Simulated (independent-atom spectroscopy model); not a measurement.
# X-ray fluorescence of RbAlO₂

Material: RbAlO₂, density 3.877 g/cm³ (from a cell in the Crystallography Open Database). Calculated with the Sherman equation for a thick sample under monochromatic light: primary fluorescence only, ideal detector. Only a fixed set of main lines is modelled (Kα, Kβ; from Sc Lℓ, Lη, Lα, Lβ1-4,6,15, Lγ1-3; from Gd Mα and Mβ, which are rough), and Siegbahn partners within 80 eV are merged at their weighted mean. Lines under 1 keV or 0.3 % are left out.

Input settings:

```yaml
task: "xrf"
elements: ["Rb", "Al", "O"]
counts: [1, 1, 2]
density: 3.877   # g/cm^3
photon_energy: 12.0   # keV
incidence_angle: 90   # deg
take_off_angle: 30   # deg
```

Conditions: 12 keV photons, incidence 90°, take-off 30° from the surface.

```
energy (keV)  assignment  relative intensity  depth (μm)
       1.482       Rb Lℓ                 4.9         1.1
       1.487    Al Kα1,2                50.3         1.1
       1.542       Rb Lη                 2.2         1.2
       1.554    Al Kβ1,3                0.74         1.2
       1.694    Rb Lα1,2               100.0        0.91
       1.752      Rb Lβ1                51.8        0.99
       1.775      Rb Lβ6                0.62         1.0
       1.823    Rb Lβ3,4                 8.1        0.51
       2.051    Rb Lγ2,3                0.93        0.53
```

The depth is the 1/e sampling depth of each line in this geometry.

No peak is listed for O: its lines are not excited, lie outside the range or fall under the cut.
